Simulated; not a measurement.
Input and command of a plane-wave DFT calculation:

```yaml
crystal:
  lattice:
    - [3.2668963963, 0.0, 0.0]
    - [-1.6334481981, 2.8292152707, 0.0]
    - [0.0, 0.0, 10.7187527904]
  atoms:
    - { symbol: In, position: [0.0, 0.0, 0.9981797115] }
    - { symbol: Ga, position: [0.6666666667, 0.3333333333, 0.259485315] }
    - { symbol: Ga, position: [0.6666666667, 0.3333333333, 0.7377092299] }
    - { symbol: Ga, position: [0.0, 0.0, 0.4984600077] }
    - { symbol: "N", position: [0.6666666667, 0.3333333333, 0.0800988601] }
    - { symbol: "N", position: [0.6666666667, 0.3333333333, 0.555974854] }
    - { symbol: "N", position: [0.0, 0.0, 0.3167826188] }
    - { symbol: "N", position: [0.0, 0.0, 0.795110403] }
basis:
  ecutwfc: 500
kpoints:
  mp_grid: { grid: [12, 12, 4] }
hamiltonian:
  xc: r2scan
scf:
  occupations: { method: gaussian, width: 0.02 }
output:
  forces: true
  stress: true
  eigenvalues: true
```

```bash
dft run input.yaml --threads 2 --pin off --max-ram 5120MiB --backend cpu --events-out ev --progress --plain --runs-dir out
```

Processor: Oxide Virtual Turin-like Processor (Zen 5), 2 threads, on a host shared with other jobs.

Question: Estimate time, memory and problem size.

Answer: About 15 s on 2 threads of Oxide Virtual Turin-like Processor (Zen 5), on a shared host, peak memory 0.73 GiB. It solves 44 bands at 69 k points (the mesh reduced by symmetry) with about 2457 plane waves, in 8 SCF iterations.
